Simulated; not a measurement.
**BiBr3 with Pb replacing Bi — gradients around a point defect**

Defect: Pb replacing Bi, cell charge -1, 48 atoms; a supercell of BiBr3 (space group C2/m) built from an entry of the Crystallography Open Database (COD), with all atoms left at the host's positions.

Space group C2 (No. 5); a = 21.7470, b = 12.5280, c = 13.6980 Å, β = 110.68°.

| site | Wyckoff | site symmetry | x | y | z |
| --- | --- | --- | --- | --- | --- |
| Pb | 2a | 2 | 0.0000 | 0.8417 | 0.0000 |
| Bi2 | 2b | 2 | 0.0000 | 0.8417 | 0.5000 |
| Bi3 | 4c | 1 | 0.1667 | 0.3417 | 0.0000 |
| Bi4 | 4c | 1 | 0.1667 | 0.3417 | 0.5000 |
| Bi7 | 2a | 2 | 0.0000 | 0.4917 | 0.0000 |
| Bi8 | 2b | 2 | 0.0000 | 0.4917 | 0.5000 |
| Bi9 | 4c | 1 | 0.1667 | 0.9917 | 0.0000 |
| Bi10 | 4c | 1 | 0.1667 | 0.9917 | 0.5000 |
| Br13 | 4c | 1 | 0.9080 | 0.1667 | 0.1010 |
| Br14 | 4c | 1 | 0.9080 | 0.1667 | 0.6010 |
| Br15 | 4c | 1 | 0.0747 | 0.6667 | 0.1010 |
| Br16 | 4c | 1 | 0.0747 | 0.6667 | 0.6010 |
| Br17 | 4c | 1 | 0.2413 | 0.1667 | 0.1010 |
| Br18 | 4c | 1 | 0.2413 | 0.1667 | 0.6010 |
| Br25 | 4c | 1 | 0.0937 | 0.3477 | 0.1320 |
| Br26 | 4c | 1 | 0.0937 | 0.3477 | 0.6320 |
| Br27 | 4c | 1 | 0.2603 | 0.8477 | 0.1320 |
| Br28 | 4c | 1 | 0.2603 | 0.8477 | 0.6320 |
| Br29 | 4c | 1 | 0.9270 | 0.8477 | 0.1320 |
| Br30 | 4c | 1 | 0.9270 | 0.8477 | 0.6320 |
| Br37 | 4c | 1 | 0.9063 | 0.9857 | 0.3680 |
| Br38 | 4c | 1 | 0.9063 | 0.9857 | 0.8680 |
| Br39 | 4c | 1 | 0.0730 | 0.4857 | 0.3680 |
| Br40 | 4c | 1 | 0.0730 | 0.4857 | 0.8680 |
| Br41 | 4c | 1 | 0.2397 | 0.9857 | 0.3680 |
| Br42 | 4c | 1 | 0.2397 | 0.9857 | 0.8680 |

One atom of each set is listed; the run and its k-mesh use a cell of 48 atoms with edges of 12.55, 12.53, 13.70 Å.

Computed with an electronic-structure code: DFT, PBE, plane waves and PAW, scalar-relativistic, 420 eV cutoff, Γ-centred 2×2×2 k-points, Fermi–Dirac smearing 0.01 eV, cell charge -1.

V_zz is the principal component of the electric field gradient with the largest magnitude, η = (V_xx − V_yy)/V_zz and C_Q = eQV_zz/h.

Moments used: Q(79Br) = 308.7 mb; Q(209Bi) = -516.0 mb. A dash for C_Q marks nuclei without such a moment.

The last gradient column comes from a run on the pure host: its own cell of 8 atoms at the same lattice, PBE, 6×6×5 k-points, atoms as given. Small differences can come from the two k-meshes. The host run has forces up to 1.3 eV/Å, so its positions are off equilibrium and its gradients hang on them. Its pressure is 4 GPa.

Task: List the sites by distance from the defect with their parameters.

Result: The run is not spin-polarised.

| site | atoms alike | distance (Å) | to the next image (Å) | V_zz (10²¹ V/m²) | η | C_Q (MHz) | V_zz (η) in the pure host |
| --- | --- | --- | --- | --- | --- | --- | --- |
| Pb | 1 | 0.00 | 12.53 | -4.12 | 0.89 | – | Bi -4.39 (0.02) |
| Br15 | 2 | 2.79 | 10.48 | 24.5 | 0.46 | 183 | 22.8 (0.99) |
| Br29 | 2 | 2.80 | 10.77 | 20.1 | 0.74 | 150 | -22.7 (0.08) |
| Br38 | 2 | 2.84 | 10.61 | 20.5 | 0.76 | 153 | -22.7 (0.08) |
| Bi9 | 2 | 4.08 | 8.47 | 9.13 | 0.71 | -114 | -4.39 (0.02) |
| Bi7 | 1 | 4.38 | 8.14 | 5.42 | 0.60 | -67.7 | -4.39 (0.02) |
| Bi8 | 1 | 8.13 | 8.13 | -4.83 | 0.06 | 60.3 | -4.39 (0.02) |
| Br28 | 2 | 8.50 | 8.51 | -22.8 | 0.09 | -170 | -22.7 (0.08) |

The nearest sites are listed, then the nearest (where missing) and the farthest of each element: 8 of 26 sites, with |V_zz| up to 23.0 on the others.

Against the pure host, among the host's own atoms, the gradient tensor moves most on Br29 at 2.80 Å, by 14.16 along its most changed direction (V_zz from -22.7 to 20.1, now along another axis); on Br28, the farthest listed (8.50 Å), it moves by 0.23. On Br29, Br38 and Bi9 the largest value lies along another axis than in the host, so the two V_zz can't be compared directly.

The impurity has 6 Br at 2.79–2.84 Å.

Forces reach 1.4 eV/Å even beyond 5.5 Å from the defect, so the host's positions may themselves be off equilibrium. The defect repeats with the cell of 48 atoms, so it feels its images. Bi8 and Br28 lie about as near to a second image as to the first, so V_zz and η there (zeros too) aren't those beside a lone defect. A uniform background compensates the cell's charge. Spin–orbit coupling is left out, which by the program's warning shifts gradients at and beside Bi and Pb by some per cent, and by up to a factor of two. The neighbours have not yet relaxed around the defect (largest force 1.7 eV/Å), and relaxing can change the values around it severalfold. Where η is near 1 the sign of V_zz means little.

Cost: of two timed runs behind this (inputs of 8 to 48 atoms), the shorter took 52 s of wall time and the longer 1.7 min, on 1 to 4 threads of Arm Neoverse V1 or Arm Neoverse V2. Launch command of the longer: `dft run input.yaml --threads 4 --pin off --max-ram 8192MiB --backend cpu --events-out ev --progress --plain --runs-dir out`. The machines were shared, so the times are rough. The program was a development build.
